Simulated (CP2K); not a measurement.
# C in CP2K: work function with PBE

Aim: the work function of C with PBE.

Everything below comes from runs of CP2K 2026.2. Logs are shortened: lines on timing, memory, paths and dates and some standing lists are left out, and cuts for length are marked.

## 1. The cell of the first run

The cell holds a slab with vacuum, 8 atoms: a = 2.456 Å, b = 2.456 Å, c = 25.095 Å, α = 90.00°, β = 90.00°, γ = 120.00°.

## 2. Work function, PBE (the (0 0 1) slab of C, cut from the database cell, not relaxed)

Input file c_workfunction.inp:

```
&GLOBAL
  PROJECT c_workfunction
  RUN_TYPE ENERGY_FORCE
  PRINT_LEVEL LOW
&END GLOBAL
&FORCE_EVAL
  METHOD QS
  &DFT
    BASIS_SET_FILE_NAME BASIS_MOLOPT_UZH
    POTENTIAL_FILE_NAME POTENTIAL_UZH
    &MGRID
      CUTOFF 450
      REL_CUTOFF 60
      NGRIDS 4
    &END MGRID
    &QS
      METHOD GPW
      EPS_DEFAULT 1.0E-10
    &END QS
    &KPOINTS
      SCHEME MONKHORST-PACK 12 12 1
      GAMMA_CENTERED T
      SYMMETRY T
      SYMMETRY_BACKEND SPGLIB
    &END KPOINTS
    &SCF
      SCF_GUESS ATOMIC
      EPS_SCF 1.0E-6
      MAX_SCF 100
      ADDED_MOS 22
      CHOLESKY OFF
      EPS_EIGVAL 1.0E-7
      &DIAGONALIZATION ON
        ALGORITHM STANDARD
      &END DIAGONALIZATION
      &MIXING ON
        METHOD BROYDEN_MIXING
        ALPHA 0.2
        BETA 1.5
        NBUFFER 8
      &END MIXING
      &SMEAR ON
        METHOD FERMI_DIRAC
        ELECTRONIC_TEMPERATURE [K] 580.226
      &END SMEAR
    &END SCF
    &XC
      &XC_FUNCTIONAL PBE
      &END XC_FUNCTIONAL
    &END XC
    &PRINT
      &KPOINTS ON
      &END KPOINTS
      &MULLIKEN ON
      &END MULLIKEN
      &MO ON
        ENERGIES T
        OCCUPATION_NUMBERS T
        &EACH
          QS_SCF 0
        &END EACH
        ADD_LAST NUMERIC
      &END MO
      &LOWDIN ON
      &END LOWDIN
      &HIRSHFELD ON
        SHAPE_FUNCTION DENSITY
      &END HIRSHFELD
      &E_DENSITY_CUBE ON
        STRIDE 1
      &END E_DENSITY_CUBE
      &V_HARTREE_CUBE ON
        STRIDE 1
      &END V_HARTREE_CUBE
      &ELF_CUBE ON
        STRIDE 1
      &END ELF_CUBE
    &END PRINT
  &END DFT
  &SUBSYS
    &CELL
      ABC 2.4560526929 2.4560526930 25.0945846916
      ALPHA_BETA_GAMMA 90.0000000000 90.0000000000 119.9999999997
      PERIODIC XYZ
    &END CELL
    &COORD
      SCALED
      C   0.6666666667 0.3333333333 0.2988692617
      C   0.3333333333 0.6666666667 0.3010032749
      C   0.3333333333 0.6666666667 0.4322450829
      C   0.0000000000 0.0000000000 0.4343790960
      C   0.0000000000 0.0000000000 0.5656209040
      C   0.6666666667 0.3333333333 0.5677549171
      C   0.6666666667 0.3333333333 0.6989967251
      C   0.3333333333 0.6666666667 0.7011307383
    &END COORD
    &KIND C
      BASIS_SET TZVP-MOLOPT-PBE-GTH-q4
      POTENTIAL GTH-PBE-q4
    &END KIND
    &PRINT
      &ATOMIC_COORDINATES ON
      &END ATOMIC_COORDINATES
      &CELL ON
      &END CELL
    &END PRINT
  &END SUBSYS
  &PRINT
    &FORCES ON
    &END FORCES
  &END PRINT
&END FORCE_EVAL
```

Potentials or basis: POTENTIAL_UZH C GTH-PBE-q4; TZVP-MOLOPT-PBE-GTH basis.

On the command line:

```console
> OMP_NUM_THREADS=1 mpirun -n 2 cp2k.psmp -i c_workfunction.inp -o c_workfunction.out
```

c_workfunction.out:

```text

 CP2K| version string:                                       CP2K version 2026.2
 CP2K| Input file name                                        c_workfunction.inp

 GLOBAL| Force Environment number                                              1
 GLOBAL| Basis set file name                                    BASIS_MOLOPT_UZH
 GLOBAL| Potential file name                                       POTENTIAL_UZH
 GLOBAL| MM Potential file name                                     MM_POTENTIAL
 GLOBAL| Coordinate file name                                      __STD_INPUT__
 GLOBAL| Method name                                                        CP2K
 GLOBAL| Project name                                             c_workfunction
 GLOBAL| Run type                                                   ENERGY_FORCE
 GLOBAL| FFT library                                                       FFTW3
 GLOBAL| Diagonalization library                                       ScaLAPACK
 GLOBAL| Cholesky decomposition library                                ScaLAPACK
 GLOBAL| DGEMM library                                                      BLAS
 GLOBAL| Direct generalized diagonalization requested                          F
 GLOBAL| Matrix multiplication library                                 ScaLAPACK
 GLOBAL| Global print level                                                  LOW
 GLOBAL| Total number of message passing processes                             2
 GLOBAL| Number of threads for this process                                    1
 GLOBAL| CPU model name                                                  UNKNOWN

 CELL| Volume [angstrom^3]:                                           131.094963
 CELL| Vector a [angstrom]:       2.456     0.000     0.000   |a| =     2.456053
 CELL| Vector b [angstrom]:      -1.228     2.127     0.000   |b| =     2.456053
 CELL| Vector c [angstrom]:       0.000     0.000    25.095   |c| =    25.094585
 CELL| Angle (b,c), alpha [degree]:                                    90.000000
 CELL| Angle (a,c), beta  [degree]:                                    90.000000
 CELL| Angle (a,b), gamma [degree]:                                   120.000000
 CELL| Numerically orthorhombic:                                              NO
 CELL| Periodicity                                                           XYZ

 CELL_REF| Volume [angstrom^3]:                                       131.094963
 CELL_REF| Vector a [angstrom     2.456     0.000     0.000   |a| =     2.456053
 CELL_REF| Vector b [angstrom    -1.228     2.127     0.000   |b| =     2.456053
 CELL_REF| Vector c [angstrom     0.000     0.000    25.095   |c| =    25.094585
 CELL_REF| Angle (b,c), alpha [degree]:                                90.000000
 CELL_REF| Angle (a,c), beta  [degree]:                                90.000000
 CELL_REF| Angle (a,b), gamma [degree]:                               120.000000
 CELL_REF| Numerically orthorhombic:                                          NO
 CELL_REF| Periodicity                                                       XYZ
[... 9 lines left out ...]
 TOTAL NUMBERS AND MAXIMUM NUMBERS

  Total number of            - Atomic kinds:                                   1
                             - Atoms:                                          8
                             - Shell sets:                                     8
                             - Shells:                                        56
                             - Primitive Cartesian functions:                 40
                             - Cartesian basis functions:                    144
                             - Spherical basis functions:                    136

  Maximum angular momentum of- Orbital basis functions:                        2
                             - Local part of the GTH pseudopotential:          2
                             - Non-local part of the GTH pseudopotential:      0

 MODULE QUICKSTEP: ATOMIC COORDINATES IN ANGSTROM

   Atom Kind Element         X             Y             Z       Z(eff)     Mass
      1    1 C     6      1.228026      0.709001      7.500000   4.0000  12.0107
      2    1 C     6     -0.000000      1.418003      7.553552   4.0000  12.0107
      3    1 C     6     -0.000000      1.418003     10.847011   4.0000  12.0107
      4    1 C     6      0.000000      0.000000     10.900563   4.0000  12.0107
      5    1 C     6      0.000000      0.000000     14.194022   4.0000  12.0107
      6    1 C     6      1.228026      0.709001     14.247574   4.0000  12.0107
      7    1 C     6      1.228026      0.709001     17.541033   4.0000  12.0107
      8    1 C     6     -0.000000      1.418003     17.594585   4.0000  12.0107

 SCF PARAMETERS         Density guess:                                    ATOMIC
                        --------------------------------------------------------
                        max_scf:                                             100
[... 7 lines left out ...]
                        --------------------------------------------------------
[... 54 lines left out ...]
 Number of independent orbital functions:                                    136

 SCF WAVEFUNCTION OPTIMIZATION

  Step     Update method      Time    Convergence         Total energy    Change
  ------------------------------------------------------------------------------
     1 NoMix/Diag. 0.20E+00    1.3     0.65790741       -45.8906026938 -4.59E+01
     2 Broy./Diag. 0.20E+00    1.5     0.01232193       -41.3869655391  4.50E+00
     3 Broy./Diag. 0.20E+00    1.5     0.06784952       -43.9862394448 -2.60E+00
     4 Broy./Diag. 0.20E+00    1.5     0.00232593       -45.1307187545 -1.14E+00
     5 Broy./Diag. 0.20E+00    1.5     0.00981963       -45.2361024065 -1.05E-01
     6 Broy./Diag. 0.20E+00    1.5     0.00127483       -45.4170563929 -1.81E-01
     7 Broy./Diag. 0.20E+00    1.5     0.00386678       -45.4724356706 -5.54E-02
     8 Broy./Diag. 0.20E+00    1.5     0.00046532       -45.5223886575 -5.00E-02
     9 Broy./Diag. 0.20E+00    1.5     0.00153725       -45.5336079995 -1.12E-02
    10 Broy./Diag. 0.20E+00    1.5     0.00052006       -45.5424944450 -8.89E-03
    11 Broy./Diag. 0.20E+00    1.5     0.00148152       -45.5388135457  3.68E-03
[... 8 lines left out ...]
    20 Broy./Diag. 0.20E+00    1.5     0.00001533       -45.5481141635 -1.48E-04
    21 Broy./Diag. 0.20E+00    1.5     0.00003139       -45.5484578415 -3.44E-04
    22 Broy./Diag. 0.20E+00    1.5     0.00000920       -45.5486718870 -2.14E-04
    23 Broy./Diag. 0.20E+00    1.5     0.00001176       -45.5486531660  1.87E-05
    24 Broy./Diag. 0.20E+00    1.5     0.00001322       -45.5486565116 -3.35E-06
    25 Broy./Diag. 0.20E+00    1.5     0.00000682       -45.5486309142  2.56E-05
    26 Broy./Diag. 0.20E+00    1.5     0.00000910       -45.5485930432  3.79E-05
    27 Broy./Diag. 0.20E+00    1.5     0.00000152       -45.5485745860  1.85E-05
    28 Broy./Diag. 0.20E+00    1.5     0.00000337       -45.5486085541 -3.40E-05
    29 Broy./Diag. 0.20E+00    1.5     0.00000072       -45.5486376852 -2.91E-05

  *** SCF run converged in    29 steps ***

  Electronic density on regular grids:        -31.9999999989        0.0000000011
  Core density on regular grids:               31.9999999974       -0.0000000026
  Total charge density on r-space grids:       -0.0000000015
  Total charge density g-space grids:          -0.0000000015

  Overlap energy of the core charge distribution:               0.00000152868223
  Self energy of the core charge distribution:               -106.65373446668259
  Core Hamiltonian energy:                                     33.59856602034750
  Hartree energy:                                              41.55093787987335
  Exchange-correlation energy:                                -14.04433662612014
  Electronic entropic energy:                                  -0.00007202132906
  Fermi energy:                                                 0.04079688916907

  Total energy:                                               -45.54863768518477
  Total energy (extrapolated to T->0):                        -45.54860167452024

 MO| EIGENVALUES AND OCCUPATION NUMBERS FOR K POINT 1
 MO|
 MO|  Index      Eigenvalue [a.u.]        Eigenvalue [eV]             Occupation
 MO|      1              -0.474664             -12.916264               2.000000
 MO|      2              -0.473580             -12.886758               2.000000
 MO|      3              -0.472305             -12.852072               2.000000
 MO|      4              -0.471401             -12.827469               2.000000
 MO|      5              -0.438285             -11.926330               2.000000
 MO|      6              -0.437314             -11.899915               2.000000
[... 612 lines left out ...]
 MO|     37               0.619717              16.863371               0.000000
 MO|     38               0.827162              22.508219               0.000000
 MO| Sum:                                                              32.000000
 MO| E(Fermi):            0.040797 a.u.          1.110140 eV
 MO| Band gap:            0.436225 a.u.         11.870277 eV

 [... the levels of further k-points ...]

 The electron density is written in Cube    file format to the file:

 c_workfunction-ELECTRON_DENSITY-1_0.cube

 !-----------------------------------------------------------------------------!
                     Mulliken Population Analysis

 #  Atom  Element  Kind  Atomic population                           Net charge
       1     C        1          3.989905                              0.010095
       2     C        1          4.007793                             -0.007793
       3     C        1          4.001275                             -0.001275
       4     C        1          4.001026                             -0.001026
       5     C        1          4.001026                             -0.001026
       6     C        1          4.001275                             -0.001275
       7     C        1          4.007793                             -0.007793
       8     C        1          3.989905                              0.010095
 # Total charge                             32.000000                 -0.000000

 !-----------------------------------------------------------------------------!

 !-----------------------------------------------------------------------------!
                           Hirshfeld Charges

  #Atom  Element  Kind  Ref Charge     Population                    Net charge
      1       C      1       4.000          4.000                        -0.000
      2       C      1       4.000          3.999                         0.001
      3       C      1       4.000          4.000                        -0.000
      4       C      1       4.000          4.000                        -0.000
      5       C      1       4.000          4.000                        -0.000
      6       C      1       4.000          4.000                        -0.000
      7       C      1       4.000          3.999                         0.001
      8       C      1       4.000          4.000                        -0.000

  Total Charge                                                           -0.000
 !-----------------------------------------------------------------------------!

 LOWDIN POPULATION ANALYSIS

 #  Atom  Element  Kind  Atomic population                           Net charge
       1     C        1          3.999044                              0.000956
       2     C        1          4.000035                             -0.000035
       3     C        1          4.000602                             -0.000602
       4     C        1          4.000320                             -0.000320
       5     C        1          4.000320                             -0.000320
       6     C        1          4.000602                             -0.000602
       7     C        1          4.000035                             -0.000035
       8     C        1          3.999044                              0.000956
 # Total charge                             32.000000                  0.000000

               ----- ELF is computed on the real space grid -----

 ELF is written in Cube    file format to the file:

 c_workfunction-ELF_S1-1_0.cube

 ENERGY| Total FORCE_EVAL ( QS ) energy [hartree]            -45.548630813891599

 FORCES| Atomic forces [hartree/bohr]
 FORCES|   Atom     x               y               z               |f|
 FORCES|      1 -4.50639135E-08  3.00383054E-08  1.57168096E-02   1.57168096E-02
 FORCES|      2  4.53176626E-08 -3.01647378E-08 -1.78967475E-02   1.78967475E-02
 FORCES|      3  2.88669245E-08 -1.27427303E-08  1.64074123E-02   1.64074123E-02
 FORCES|      4 -1.97730198E-09 -2.77989576E-09 -1.63877305E-02   1.63877305E-02
 FORCES|      5  1.97729684E-09  2.77990049E-09  1.63877305E-02   1.63877305E-02
 FORCES|      6 -2.88669233E-08  1.27427353E-08 -1.64074123E-02   1.64074123E-02
 FORCES|      7 -4.53176589E-08  3.01647419E-08  1.78967475E-02   1.78967475E-02
 FORCES|      8  4.50639127E-08 -3.00383043E-08 -1.57168096E-02   1.57168096E-02
 FORCES| Sum    -9.61348699E-16  1.48695682E-14  4.71844785E-15
 FORCES| Total atomic force                                       1.56298433E-14
```

Wall time 51 s (2 MPI ranks of Arm Neoverse V2, shared host).

What came out:

```yaml
Free_energy: -1239.4413 eV
Largest_force: 0.920 eV/Å
Band_gap_on_the_k_mesh: none (metal or under the smearing width)
Work_function: 4.31 eV
Work_function_of_the_upper_face: 4.31 eV
Work_function_of_the_lower_face: 4.31 eV
```

Forces on the atoms (eV/Å):
```
C    0.000  0.000  0.808
C    0.000  0.000 -0.920
C    0.000  0.000  0.844
C    0.000  0.000 -0.843
C    0.000  0.000  0.843
C    0.000  0.000 -0.844
C    0.000  0.000  0.920
C    0.000  0.000 -0.808
```

Levels at points of the mesh, in eV from the Fermi level:
| k point | band 14 | band 15 | band 16 | band 17 | band 18 | band 19 |
| --- | --- | --- | --- | --- | --- | --- |
| (0.00, 0.00, 0.00) | -3.12 | -3.11 | -3.11 | 5.60 | 6.43 | 7.55 |
| (0.00, 0.50, 0.00) | -2.57 | -2.31 | -2.09 | 1.53 | 1.73 | 1.89 |

Caveat: the basis of atomic orbitals isn't converged, which shifts pressures, moduli and gaps.
